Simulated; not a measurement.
Method: DFT PBE, scalar-relativistic, plane waves, PAW. Settings: cutoff 420 eV, Γ-centred meshes spaced at most about 0.3 Å⁻¹, and about 0.25 Å⁻¹ or finer for metals (2π included), Gaussian smearing. No spin polarisation.

All energies are static (0 K, no zero-point motion).

Compare these two cells of Al3Pt2, each relaxed at this level.

A.

```
CELL_PARAMETERS angstrom
4.24210 0.00000 0.00000
-2.12105 3.67377 0.00000
0.00000 0.00000 5.23107
ATOMIC_POSITIONS crystal
Al 0.00000 0.00000 0.00000
Al 0.33333 0.66667 0.64691
Al 0.66667 0.33333 0.35309
Pt 0.33333 0.66667 0.16681
Pt 0.66667 0.33333 0.83318
```

B.

```
CELL_PARAMETERS angstrom
1.47054 0.84902 10.33817
-1.47054 0.84902 10.33817
0.00000 -1.69803 10.33817
ATOMIC_POSITIONS crystal
Al 0.00000 0.00000 0.00000
Al 0.20342 0.20342 0.20342
Al 0.79658 0.79658 0.79658
Pt 0.39870 0.39870 0.39870
Pt 0.60130 0.60130 0.60130
```

Question: Which is lower in energy, and by how much?

Answer: A is lower, by 0.34 eV/atom. A has space group P-3m1 (No. 164), 16.3 Å³/atom and no gap on its mesh; B has Al and Pt ordered on fcc sites, space group R-3m (No. 166), 15.5 Å³/atom and no gap. Counting all near atoms (those within 1.25 times the shortest distance at each site; a plus sign parts nearer from farther groups; a slash parts the counts of unlike sites), A has Al 11/6+6, Pt 8+3 and B has Al 12/6+6, Pt 6+6. The lower one is the more open, so pressure narrows the difference. In A, around Al on a site of symmetry -3m lie 6 Pt at 2.60 Å and 6 Al at 3.07 Å; Al on a site of symmetry 3m has 5 Pt at 2.51–2.72 Å, 3 Al at 2.89 Å and 3 Al at 3.07 Å; around Pt lie 8 Al at 2.51–2.72 Å and 3 Pt at 3.01 Å. In B, Al on a site of symmetry -3m has 6 Pt at 2.64 Å and 6 Al at 2.94 Å; Al on a site of symmetry 3m has 3 Pt at 2.62 Å and 9 Al at 2.84–2.94 Å; around Pt lie 6 Al at 2.62–2.64 Å and 6 Pt at 2.94 Å. Origin: A, reached from a Materials Project cell; B, invented.

Spin–orbit coupling, which can matter for Pt, is left out. Cells relaxed within their symmetry can be saddle points.
